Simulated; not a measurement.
**Cd2SeS under changes of volume**

One of the cells (28.023 Å³/atom); the others are scaled copies at fixed shape and fractional positions:

```
Cd Se S
1.0
     4.29765    0.00000    0.00000
    -2.14883    3.72188    0.00000
     0.00000    0.00000    7.00787
Cd Se S
2 1 1
Cartesian
  0.0000 2.4813 0.0676
  0.0000 0.0000 3.4354
  0.0000 2.4813 4.3851
  0.0000 0.0000 0.8576
```

The cell comes from a database or a generator and needn't be the stable form of this composition.

| Quantity | Value |
| --- | --- |
| Program | unnamed code |
| Functional | PBEsol |
| Potentials or basis | all-electron LAPW, scalar-relativistic |
| Cutoff | 246 eV (chosen from the basis error) |
| Basis error allowed | 0.002 eV/atom |
| k mesh | 7 × 7 × 4 |
| Occupations | fermi-dirac, width 0.05 eV |
| Spin | no spin polarisation |

```tsv
volume (Å³/atom)	energy over the lowest point (meV/atom)	pressure (GPa)	gap on the mesh (eV)	largest force (eV/Å)
26.342	0.00	0.1	0.69	0.060
26.902	1.65	-1.0	0.65	0.049
27.463	?	?	?	?
28.023	15.78	-2.9	0.56	0.031
28.584	27.47	-3.7	0.52	0.023
29.144	41.78	-4.4	0.48	0.030
29.705	58.41	-5.1	0.44	0.042
```

Q: What does the run at 27.463 Å³/atom give?

A: Energy over the lowest point 7.06 meV/atom; pressure -2.0 GPa; gap on the mesh 0.60 eV; largest force 0.040 eV/Å.

Worked out: A Birch-Murnaghan fit of order 3 (a polynomial in V^(-2/3)) to the other rows has its minimum at 26.39 Å³/atom with B0 = V·E''(V) = 56 GPa and B' = 4.7 at fixed shape and positions, which overstates the stiffness. It gives 7.05 meV/atom at 27.463 Å³/atom, against the run's 7.06, and -dE/dV = -2.0 GPa, against -2.0. A straight line through the other rows of the gap, of slope -2.09 eV per unit of ln V (its deformation potential), gives 0.60 eV, against the run's 0.60.

Energies are extrapolated to zero smearing.

Spin-orbit coupling on Cd, Se is left out.

Cost: 7 timed runs behind this (PBEsol single point; inputs of 4 atoms) needed 47 to 58 s of wall time each (median 51 s), on 2 threads of Intel Xeon at 2.5 GHz (Skylake/Cascade Lake). Launch command: `dft run input.yaml --threads 2 --pin off --max-ram 6144MiB --backend cpu --events-out ev --progress --plain --runs-dir out`. The hosts were shared, and the program was a development build.
